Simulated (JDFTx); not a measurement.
Crystal: GaAs.

```
CELL_PARAMETERS angstrom
3.99359 0.00000 0.00000
-1.99680 3.45855 0.00000
0.00000 0.00000 6.58611
ATOMIC_POSITIONS crystal
As 0.66667 0.33333 0.87402
As 0.33333 0.66667 0.37402
Ga 0.66667 0.33333 0.49998
Ga 0.33333 0.66667 0.99998
```

Measurements of this composition are mostly on another form, of space group No. 216.

Base run:

* Program: JDFTx 1.7.0 (patched build)
* Functional: PBE
* Potentials or basis: PseudoDojo-SR-PBE-0.5-standard
* Cutoff: 1143 eV
* Density cutoff: 9143 eV
* k mesh: 8 × 8 × 4
* Occupations: fermi-dirac, width 0.05 eV
* Spin: no spin polarisation

Its results: band gap on the k mesh 0.47 eV, direct; pressure 2.8 GPa; largest force 0.016 eV/Å.

Question: The run is repeated on the same cell with these changes: k mesh from 8 × 8 × 4 to 3 × 3 × 2. What comes out?

Answer: Band gap on the k mesh 0.45 eV, direct; pressure 3.5 GPa; largest force 0.061 eV/Å.

Caveats: some runs use coarse meshes; the empty levels aren't tightly converged (some runs).

A k mesh can miss the band edges.

Timing: of two timed runs behind this (PBE single point; inputs of 4 atoms), the shorter took 81 s of wall time and the longer 9 min, on one thread of Arm Neoverse V1 or Intel Xeon Platinum 8488C (Sapphire Rapids). Launch command: `jdftx -c 1 -i GaAs.in -o GaAs.out`. The hosts were shared with other jobs.
